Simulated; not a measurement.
Runs of the program on CsI. It takes space group Fm-3m (No. 225, cubic). The conventional cell has a = 7.810 Å, b = 7.810 Å, c = 7.810 Å, α = 90.00°, β = 90.00°, γ = 90.00°. Around Cs (site symmetry m-3m) lie 6 I at 3.91 Å. I (site symmetry m-3m) has 6 Cs at 3.91 Å as nearest neighbours. The cell comes from a database or a generator and needn't be the stable form of this composition.

| screening of exact exchange | gap on the mesh (eV) | pressure (GPa) |
| --- | --- | --- |
| 0.1 1/A | 5.20 | 0.0 |
| 0.4 1/A | 4.48 | 0.0 |
| 0.6 1/A | 4.26 | 0.1 |
| 0.3 1/A | (b) | 0.0 |
| 0.2 1/A | 4.88 | 0.0 |
| 0.15 1/A | (a) | 0.0 |

Alike in all rows: task single point; level HSE(alpha, omega); potentials or basis all-electron PAW datasets made for the crystal; no spin polarisation; cell as given; k mesh 3 × 3 × 3; cutoff (eV) 340; smearing fermi-dirac 0.05 eV; the mesh is coarse, so values aren't converged.

Problem. Estimate the missing entries.

Solution. (a) 5.03; (b) 4.65.

Caveats: all runs use coarse meshes; spin-orbit coupling is left out, which moves the levels of the heavy elements.

A k mesh can miss the band edges, and the runs leave out spin-orbit coupling on Cs, I.

Runs at the PBE level aren't shown here.

Time and hardware: 6 timed runs behind this (HSE(alpha single point; inputs of 2 atoms) took 49 to 54 s of wall time each (median 50 s), on one thread of Arm Neoverse V2. Launch command: `dft run input.yaml --threads 1 --pin off --max-ram 3072MiB --backend cpu --events-out ev --progress --plain --runs-dir out`. The hosts were shared, so the times are rough. The program was a development build.
